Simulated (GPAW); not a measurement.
NbB2:

```
Nb B
1.0
     3.08600    0.00000    0.00000
    -1.54300    2.67255    0.00000
     0.00000    0.00000    3.30600
Nb B
1 2
Direct
  0.00000 0.00000 0.00000
  0.66667 0.33333 0.50000
  0.33333 0.66667 0.50000
```

- Program: GPAW 26.7.0
- Task: relaxation of cell and atoms
- Functional: PBEsol
- Dispersion: D3(BJ)
- Potentials or basis: PAW data sets generated in the run's folder for this functional
- Cutoff: 800 eV
- Basis: pw
- k mesh: 7 × 7 × 6
- Occupations: fermi-dirac, width 0.05 eV
- Spin: no spin polarisation

At the start: pressure -7.9 GPa; volume 9.09 Å³/atom.

Q: Where does the relaxation end?

A: Over 6 steps the energy falls by 5.7 meV/atom and the volume is 8.86 Å³/atom (-2.5 %); space group P6/mmm (No. 191, to 0.05 Å).

Step by step:
```
step  energy change (eV)  largest force (eV/Å)  pressure (GPa)  volume (Å³)
   1              0.0000                0.0000           -7.87        27.27
   2             -0.0073                0.0000           -6.03        27.09
   3             -0.0170                0.0000            0.19        26.55
   4             -0.0170                0.0000            0.02        26.56
   5             -0.0171                0.0000           -0.20        26.58
   6             -0.0171                0.0000           -0.20        26.58
```

Final structure:
```yaml
crystal:
  lattice:
    - [3.06319, 0.00000, 0.00000]
    - [-1.53160, 2.65280, 0.00000]
    - [0.00000, 0.00000, 3.27036]
  atoms:
    - { symbol: Nb, position: [0.00000, 0.00000, 0.00000] }
    - { symbol: B, position: [0.66667, 0.33333, 0.50000] }
    - { symbol: B, position: [0.33333, 0.66667, 0.50000] }
```

Caveat: the real-space grid changes only in steps as the cell moves; pairwise dispersion overbinds metals, which lowers pressure and volume.

Cost: the PBEsol+D3(BJ) cell relaxation behind this (3 atoms in its input) took 89 s of wall time on one thread of Arm Neoverse V1. The host was shared with other jobs.
